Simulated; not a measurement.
Runs of the program on MnPd3. Symmetry: R-3m, No. 166, trigonal system. The conventional cell has a = 2.846 Å, b = 2.846 Å, c = 26.320 Å, α = 90.00°, β = 90.00°, γ = 120.00°. Pd (site symmetry 3m) is surrounded by 3 Mn at 2.63 Å and 9 Pd at 2.85 Å. Pd (site symmetry -3m) is surrounded by 12 Pd at 2.85 Å. Around Mn (site symmetry -3m) lie 6 Pd at 2.63 Å and 6 Mn at 2.85 Å. The cell comes from a database or a generator and needn't be the stable form of this composition.

```tsv
task	level	cutoff (eV)	basis error allowed	pressure (GPa)	moment (μB)	largest force (eV/Å)
band structure	r2SCAN	259	0.002 eV/atom	-3.1	4.91	0.13
band structure	PBEsol	259	0.002 eV/atom	-9.2	4.49	0.05
band structure	LDA	259	0.002 eV/atom	(b)	(a)	0.04
single point	PBEsol	280	0.001 eV/atom	-9.2	4.49	0.05
```

Alike in all rows: potentials or basis all-electron LAPW, scalar-relativistic; spin collinear, ferromagnetic start; cell as given; k mesh 11 × 11 × 11; smearing fermi-dirac 0.05 eV.

Question: Estimate the missing entries.

Answer: (a) 4.33; (b) -15.0.

Not every run made on this cell is shown here.

Wall times with 4 atoms in the input: LDA band structure, 2 min; PBEsol band structure, 2.1 min; r2SCAN band structure, 2.5 min; PBEsol single point, 2.8 min. They ran on 4 threads of Arm Neoverse V1 or Arm Neoverse V2. The times give a sense of scale, and aren't a controlled comparison. The hosts were shared with other jobs. The program was a development build.
